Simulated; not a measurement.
# ZrSeS (P3m1): a series of runs

The runs below take ZrSeS through single point, equation of state, with r2SCAN.

Program: an electronic-structure code. These are calculated values, not measurements. Logs are shortened: lines on timing, memory, paths and dates and some standing lists are left out, and cuts for length are marked.

### 1 The crystal as given

It takes space group P3m1 (No. 156, trigonal). Conventional cell: a = 3.750 Å, b = 3.750 Å, c = 6.235 Å, α = 90.00°, β = 90.00°, γ = 120.00°. Around Zr (site symmetry 3m) lie 3 S at 2.57 Å and 3 Se at 2.70 Å. Se (site symmetry 3m) has 3 Zr at 2.70 Å as nearest neighbours. S (site symmetry 3m) is surrounded by 3 Zr at 2.57 Å.

The cell comes from a database or a generator and needn't be the stable form of this composition.

### 2 Single point, r2SCAN, 23.79 Å³/atom (volume scaled by 0.94)

The input, input.yaml:

```yaml
crystal:
  lattice:
    - [3.673471255, 0.0, 0.0]
    - [-1.8367356275, 3.1813194269, 0.0]
    - [0.0, 0.0, 6.1075439383]
  atoms:
    - { symbol: Zr, position: [0.0, 0.0, 0.01250955] }
    - { symbol: Se, position: [0.6666666667, 0.3333333333, 0.75337843] }
    - { symbol: S, position: [0.3333333333, 0.6666666667, 0.23411203] }
hamiltonian:
  xc: r2scan
  pseudopotentials: { kind: paw }
kpoints:
  mp_grid: { grid: [8, 8, 5] }
scf:
  occupations: { method: fermi_dirac, width: 0.05 }
output:
  forces: true
  stress: true
  eigenvalues: true
```

Potentials or basis: built-in PAW.

Launch:

```bash
$ dft run input.yaml --threads 2 --pin off --max-ram 5632MiB --backend cpu --events-out ev --progress --plain --runs-dir out
```

Standard output:

```text
Warning: RAYON_NUM_THREADS=2 ignored (pool sized by the plan → 2); use --threads N
Engine: dft, aarch64-unknown-linux-gnu
Pseudopotentials: kind: paw
Pseudopotential: Zr, paw, valence charge 12, recommended cutoff 500 eV (meta_gga), Zr.paw
Pseudopotential: Se, paw, valence charge 16, recommended cutoff 500 eV (meta_gga), Se.paw
Pseudopotential: S, paw, valence charge 6, recommended cutoff 500 eV (meta_gga), S.paw
Functional definition: r2SCAN
  parameter k0 = 0.174
  parameter k1 = 0.065
  parameter a1 = 4.9479
  exchange = r2scan_x(k0 = k0, k1 = k1, a1 = a1)
  correlation = r2scan_c
Crystal: 3 atoms, lattice volume = 71.376 Å³
Basis set: ecut = 500 eV, 1799 PW (Γ), exchange–correlation on 108×108×180 points (64 copies of the dense FFT grid, shifted against one another)
Bands: 21, of which v1, the nominal top of the filled ones, is band 17 counted from 1 (16 counted from 0)
Symmetry: 6 space group operations
Space group: P3m1 (ITA 156), of the structure as read, at distance tolerance 4.1e-5 Å
k-points: 40 of 320 (time reversal used)
Non-local potential: Zr, projectors of the file, l = 0: 3, l = 1: 2, l = 2: 2, l = 3: 2
Non-local potential: Se, projectors of the file, l = 0: 2, l = 1: 2, l = 2: 3, l = 3: 1
Non-local potential: S, projectors of the file, l = 0: 2, l = 1: 2, l = 2: 2
PAW form: soft (Blöchl's): semilocal exchange-correlation on the pseudo side does not see the compensation charge
PAW frozen core: Zr, regenerated for the run's functional (the file was generated under x = pbe(κ = 0.804, μ = 0.2195149727645171), c = pbe(β = 0.06672455060314922))
PAW frozen core: Se, regenerated for the run's functional (the file was generated under x = pbe(κ = 0.804, μ = 0.2195149727645171), c = pbe(β = 0.06672455060314922))
PAW frozen core: S, regenerated for the run's functional (the file was generated under x = pbe(κ = 0.804, μ = 0.2195149727645171), c = pbe(β = 0.06672455060314922))
PAW one-centre angular grid: Zr, 590 points (default); XC on 160 Gauss nodes
PAW one-centre angular grid: Se, 590 points (default); XC on 160 Gauss nodes
PAW one-centre angular grid: S, 302 points (default); XC on 160 Gauss nodes
Initial density: superposition of atomic densities (neutral atoms: chi_scale 0, normalization atom), corrected by the library's trained network
Initial wavefunctions: pseudopotential atomic-orbital guess
Functional: x = r2scan, c = r2scan; τ floored in thin density (d = 2e-4 eV/Å³)
SCF iter   1: F=—  HF=-10583.937219 eV  |F-HF|=—  |Δ(HF+E_count)|=         —  Δρ=8.85e-3  dr2=1.45e-1  dr2_τ=3.18e-2  ethr=1.77e-3  ⟨swp⟩=5.8  Hψ=3817  notcnv=0
preconditioner: auto → Resta (q_TF=auto, 2.411 Å⁻¹)  ε∞=5.2  [insulator: Δε(μ)=1.100 eV  Ē_g=8.539 eV  σ=0.050 eV  W_gap=1.00  n_scr=22 (ndim 8)  ℏωp=17.6 eV  f_vac=0.054  D(μ)=0.00/eV (n_scr^D=0)  ε∞_Penn≈5.2]
SCF iter   2: F=—  HF=-10583.950615 eV  |F-HF|=—  |Δ(HF+E_count)|=   1.34e-2  Δρ=3.48e-3  dr2=1.06e-2  dr2_τ=2.27e-3  ethr=4.27e-4  ⟨swp⟩=2.8  Hψ=1708  notcnv=0
SCF iter   3: F=—  HF=-10583.950552 eV  |F-HF|=—  |Δ(HF+E_count)|=   6.31e-5  Δρ=1.48e-3  dr2=1.10e-3  dr2_τ=7.58e-5  ethr=3.11e-5  ⟨swp⟩=2.3  Hψ=1668  notcnv=0
SCF iter   4: F=—  HF=-10583.950833 eV  |F-HF|=—  |Δ(HF+E_count)|=   2.82e-4  Δρ=4.70e-4  dr2=1.30e-4  dr2_τ=7.06e-6  ethr=3.23e-6  ⟨swp⟩=3.0  Hψ=1159  notcnv=0
SCF iter   5: F=—  HF=-10583.950868 eV  |F-HF|=—  |Δ(HF+E_count)|=   3.47e-5  Δρ=9.51e-5  dr2=9.04e-6  dr2_τ=7.47e-7  ethr=3.81e-7  ⟨swp⟩=3.0  Hψ=1492  notcnv=0
SCF iter   6: F=—  HF=-10583.950873 eV  |F-HF|=—  |Δ(HF+E_count)|=   4.82e-6  Δρ=3.16e-5  dr2=9.13e-7  dr2_τ=6.75e-8  ethr=2.66e-8  ⟨swp⟩=2.0  Hψ=1080  notcnv=0
SCF iter   7: F=-10583.950873 eV  HF=-10583.950873 eV  |F-HF|=1.51e-8  |Δ(HF+E_count)|=   4.95e-7  Δρ=7.69e-6  dr2=5.43e-8  dr2_τ=3.29e-9  ethr=2.94e-10  ⟨swp⟩=6.2  Hψ=3971  notcnv=0
SCF 1 converged in 7 iterations: F = -10583.950873 eV  dr2 = 5.43e-8
SCF converged after 7 iterations
Free energy (F): -10583.950873 eV
Harris-Foulkes:  -10583.950873 eV  (|F-HF|=1.51e-8)
Internal energy: -10583.950870 eV  (E = F + TS)
E sigma→0 (E₀):  -10583.950872 eV
Entropy (-TS):   -0.000004 eV (-0.001 meV/atom)
Fermi energy:    8.447882 eV
--- Per-component energies (eV) ---
  E_band       = -554.388664
  E_kinetic    = 561.610972
  E_local      = -3933.352847  (includes V_loc(G=0)·N_el)
  E_nonlocal   = -490.310773
  E_hartree    = 1788.612942
  E_xc         = -348.404574
  E_vxc        = -414.567267  (∫ρ·V_xc dr)
  E_paw        = -5504.185231  (= ΣΔE_a)
  E_vpaw       = 123.026965  (= ΣTr[D̂ρ^β])
  E_aug_tail   = -0.000200  (compensation charges beyond the density's cutoff)
  E_vtau       = 21.977480  (kinetic-family band-sum trace: ∫τ·v_τ [+ j·A + Jᵃ·Aᵃ] dr)
  E_ewald      = -2655.881881
  E_core_change = -2.039279  (= ΣΔE_core)
  E_smearing   = -0.000004  (= −TS)
  E_closure    = 0.000000  (closes the sum)
  Σ components = -10583.950873   (vs F -10583.950873, Δ=0.00e0)
--- Forces (eV/Å), atoms counted from 1 ---
  atom   1  Zr     0.00000000     0.00000000     0.02281382
  atom   2  Se     0.00000000    -0.00000000    -0.75039997
  atom   3  S      0.00000000     0.00000000     0.72745097
  max |Σ_I F_I| component: 1.35e-4 eV/Å
--- Stress (GPa, compression-positive) ---
        6.298372       0.000000       0.000000
        0.000000       6.298372      -0.000000
        0.000000      -0.000000       5.332564
  P = ⅓ Tr σ = 5.9764 GPa (59.764 kbar)
--- Band table (eV; the first three rows and the last of 40) ---
  k-point 0: bands = ["-42.8089", "-39.3258", "-39.3258", "-39.3171", "-39.3171", "-39.3141", "-20.2025", "-20.0450", "-20.0450", "-5.7390", "-4.2429", "3.1524", "4.7551", "4.7551", "7.7407", "7.9935", "7.9935", "9.5477", "9.5477", "10.3733", "13.1873"]
  k-point 1: bands = ["-42.8089", "-39.3258", "-39.3258", "-39.3171", "-39.3171", "-39.3141", "-20.2026", "-20.0450", "-20.0450", "-5.6763", "-4.3459", "3.4216", "4.7646", "4.7646", "7.1530", "7.9531", "7.9531", "9.5392", "9.5392", "10.6037", "13.2993"]
  k-point 2: bands = ["-42.8089", "-39.3258", "-39.3258", "-39.3171", "-39.3171", "-39.3141", "-20.2029", "-20.0450", "-20.0450", "-5.5515", "-4.5335", "4.0198", "4.7801", "4.7801", "6.1859", "7.8892", "7.8892", "9.5251", "9.5251", "10.8194", "13.4906"]
  k-point 39: bands = ["-42.7874", "-39.3254", "-39.3238", "-39.3170", "-39.3167", "-39.3134", "-20.2764", "-20.1965", "-20.1254", "-4.5482", "-4.1907", "3.7302", "4.1307", "4.8035", "5.5450", "5.7719", "6.2114", "10.0861", "10.9827", "11.2144", "13.1190"]
```

Wall time 7.1 s (2 threads of Arm Neoverse V2, shared host); peak memory 0.47 GiB.

What came out:

* Free energy: -10583.9509 eV
* Pressure: 6.0 GPa
* Largest force: 0.750 eV/Å
* Band gap on the k mesh: 0.94 eV, indirect (least direct gap 1.55 eV)

Caveat: odd divisions of the mesh miss points on the zone boundary, where band edges often lie, so the gap on the mesh can be too wide; the PAW data sets come from PBE, with cores solved anew for the run's functional, which leaves a small shift of forces and pressure.

### 3 Single point, r2SCAN, 24.30 Å³/atom (volume scaled by 0.96)

input.yaml, as its differences from that of step 2:

```diff
@@ -2,5 +2,5 @@
   lattice:
-    - [3.673471255, 0.0, 0.0]
-    - [-1.8367356275, 3.1813194269, 0.0]
-    - [0.0, 0.0, 6.1075439383]
+    - [3.6993416233, 0.0, 0.0]
+    - [-1.8496708116, 3.203723823, 0.0]
+    - [0.0, 0.0, 6.1505562282]
   atoms:
@@ -20 +20,5 @@
   eigenvalues: true
+  write_density: true
+  write_potential: true
+  elf: true
+  volumetric_format: npy
```

Potentials or basis: built-in PAW.

Launch:

```bash
$ dft run input.yaml --threads 2 --pin off --max-ram 5632MiB --backend cpu --events-out ev --progress --plain --runs-dir out
```

Run time: 9.1 s. Hardware: 2 threads of Arm Neoverse V2, shared host; peak memory 0.48 GiB.

The run converged. Its results:

| Property | Result |
| --- | --- |
| Free energy | -10583.9969 eV |
| Pressure | 3.8 GPa |
| Largest force | 0.474 eV/Å |
| Band gap on the k mesh | 0.97 eV, indirect (least direct gap 1.57 eV) |

Caveat: odd divisions of the mesh miss points on the zone boundary, where band edges often lie, so the gap on the mesh can be too wide; the PAW data sets come from PBE, with cores solved anew for the run's functional, which leaves a small shift of forces and pressure.

### 4 Single point, r2SCAN, 24.80 Å³/atom (volume scaled by 0.98)

input.yaml, as its differences from that of step 3:

```diff
@@ -2,5 +2,5 @@
   lattice:
-    - [3.6993416233, 0.0, 0.0]
-    - [-1.8496708116, 3.203723823, 0.0]
-    - [0.0, 0.0, 6.1505562282]
+    - [3.7248551304, 0.0, 0.0]
+    - [-1.8624275651, 3.2258191683, 0.0]
+    - [0.0, 0.0, 6.1929751978]
   atoms:
@@ -20,5 +20 @@
   eigenvalues: true
-  write_density: true
-  write_potential: true
-  elf: true
-  volumetric_format: npy
```

Launch:

```bash
$ dft run input.yaml --threads 2 --pin off --max-ram 5632MiB --backend cpu --events-out ev --progress --plain --runs-dir out
```

Run time: 6.9 s. Hardware: 2 threads of Arm Neoverse V2, shared host; peak memory 0.53 GiB.

The run converged. Its results:

```
Free energy            : -10584.0230 eV
Pressure               : 1.8 GPa
Largest force          : 0.218 eV/Å
Band gap on the k mesh : 1.00 eV, indirect (least direct gap 1.57 eV)
```

Caveat: odd divisions of the mesh miss points on the zone boundary, where band edges often lie, so the gap on the mesh can be too wide; the PAW data sets come from PBE, with cores solved anew for the run's functional, which leaves a small shift of forces and pressure.

### 5 Single point, r2SCAN, 25.31 Å³/atom

input.yaml, as its differences from that of step 4:

```diff
@@ -2,5 +2,5 @@
   lattice:
-    - [3.7248551304, 0.0, 0.0]
-    - [-1.8624275651, 3.2258191683, 0.0]
-    - [0.0, 0.0, 6.1929751978]
+    - [3.7500238339, 0.0, 0.0]
+    - [-1.8750119169, 3.2476159049, 0.0]
+    - [0.0, 0.0, 6.2348208942]
   atoms:
```

Launch:

```bash
$ dft run input.yaml --threads 2 --pin off --max-ram 5632MiB --backend cpu --events-out ev --progress --plain --runs-dir out
```

Run time: 6.9 s. Hardware: 2 threads of Arm Neoverse V2, shared host; peak memory 0.53 GiB.

Results (log left out):

```yaml
Free_energy: -10584.0310 eV
Pressure: 0.0 GPa
Largest_force: 0.022 eV/Å
Band_gap_on_the_k_mesh: 1.02 eV, indirect (least direct gap 1.58 eV)
```

Caveat: odd divisions of the mesh miss points on the zone boundary, where band edges often lie, so the gap on the mesh can be too wide; the PAW data sets come from PBE, with cores solved anew for the run's functional, which leaves a small shift of forces and pressure.

### 6 Single point, r2SCAN, 25.82 Å³/atom (volume scaled by 1.02)

input.yaml, as its differences from that of step 5:

```diff
@@ -2,5 +2,5 @@
   lattice:
-    - [3.7500238339, 0.0, 0.0]
-    - [-1.8750119169, 3.2476159049, 0.0]
-    - [0.0, 0.0, 6.2348208942]
+    - [3.7748591526, 0.0, 0.0]
+    - [-1.8874295762, 3.2691239218, 0.0]
+    - [0.0, 0.0, 6.2761123021]
   atoms:
```

Potentials or basis: built-in PAW.

Launch:

```bash
$ dft run input.yaml --threads 2 --pin off --max-ram 5632MiB --backend cpu --events-out ev --progress --plain --runs-dir out
```

It took 7 s on 2 threads of Arm Neoverse V2, shared host; peak memory 0.53 GiB.

It converged, with:

- Free energy: -10584.0228 eV
- Pressure: -1.7 GPa
- Largest force: 0.242 eV/Å
- Band gap on the k mesh: 1.04 eV, indirect (least direct gap 1.58 eV)

Caveat: odd divisions of the mesh miss points on the zone boundary, where band edges often lie, so the gap on the mesh can be too wide; the PAW data sets come from PBE, with cores solved anew for the run's functional, which leaves a small shift of forces and pressure.

### 7 Single point, r2SCAN, 26.32 Å³/atom (volume scaled by 1.04)

input.yaml, as its differences from that of step 6:

```diff
@@ -2,5 +2,5 @@
   lattice:
-    - [3.7748591526, 0.0, 0.0]
-    - [-1.8874295762, 3.2691239218, 0.0]
-    - [0.0, 0.0, 6.2761123021]
+    - [3.7993719119, 0.0, 0.0]
+    - [-1.8996859559, 3.290352594, 0.0]
+    - [0.0, 0.0, 6.3168674201]
   atoms:
@@ -20 +20,5 @@
   eigenvalues: true
+  write_density: true
+  write_potential: true
+  elf: true
+  volumetric_format: npy
```

Launch:

```bash
$ dft run input.yaml --threads 2 --pin off --max-ram 5632MiB --backend cpu --events-out ev --progress --plain --runs-dir out
```

Wall time 9.2 s (2 threads of Arm Neoverse V2, shared host); peak memory 0.53 GiB.

Results (log left out):

* Free energy: -10583.9999 eV
* Pressure: -3.1 GPa
* Largest force: 0.448 eV/Å
* Band gap on the k mesh: 1.06 eV, indirect (least direct gap 1.59 eV)

Caveat: odd divisions of the mesh miss points on the zone boundary, where band edges often lie, so the gap on the mesh can be too wide; the PAW data sets come from PBE, with cores solved anew for the run's functional, which leaves a small shift of forces and pressure.

### 8 Single point, r2SCAN, 26.83 Å³/atom (volume scaled by 1.06)

input.yaml, as its differences from that of step 7:

```diff
@@ -2,5 +2,5 @@
   lattice:
-    - [3.7993719119, 0.0, 0.0]
-    - [-1.8996859559, 3.290352594, 0.0]
-    - [0.0, 0.0, 6.3168674201]
+    - [3.8235723854, 0.0, 0.0]
+    - [-1.9117861927, 3.3113108189, 0.0]
+    - [0.0, 0.0, 6.3571033292]
   atoms:
@@ -20,5 +20 @@
   eigenvalues: true
-  write_density: true
-  write_potential: true
-  elf: true
-  volumetric_format: npy
```

Launch:

```bash
$ dft run input.yaml --threads 2 --pin off --max-ram 5632MiB --backend cpu --events-out ev --progress --plain --runs-dir out
```

It took 7.8 s on 2 threads of Arm Neoverse V2, shared host; peak memory 0.53 GiB.

It converged, with:

```
Free energy            : -10583.9638 eV
Pressure               : -4.5 GPa
Largest force          : 0.640 eV/Å
Band gap on the k mesh : 1.08 eV, indirect (least direct gap 1.59 eV)
```

Caveat: odd divisions of the mesh miss points on the zone boundary, where band edges often lie, so the gap on the mesh can be too wide; the PAW data sets come from PBE, with cores solved anew for the run's functional, which leaves a small shift of forces and pressure.

### 9 Equation of state, r2SCAN

Potentials or basis: built-in PAW.

This step only gathers the single runs of the series.

Results:

```yaml
Equilibrium_volume: 25.30 Å³/atom
Bulk_modulus_at_fixed_shape_and_positions: 86 GPa
Pressure_derivative_of_the_bulk_modulus: 4.1
```

Energy against volume, from the lowest point:
| volume (Å³/atom) | energy (meV/atom) |
| --- | --- |
| 23.792 | 26.72 |
| 24.298 | 11.39 |
| 24.804 | 2.69 |
| 25.311 | 0.00 |
| 25.817 | 2.73 |
| 26.323 | 10.36 |
| 26.829 | 22.42 |

Caveat: the cell was scaled at fixed shape and fractional positions, which overstates the stiffness of a crystal with free parameters, most of all of layers and chains; the PAW data sets were made with another functional, which shifts forces and pressure a little.
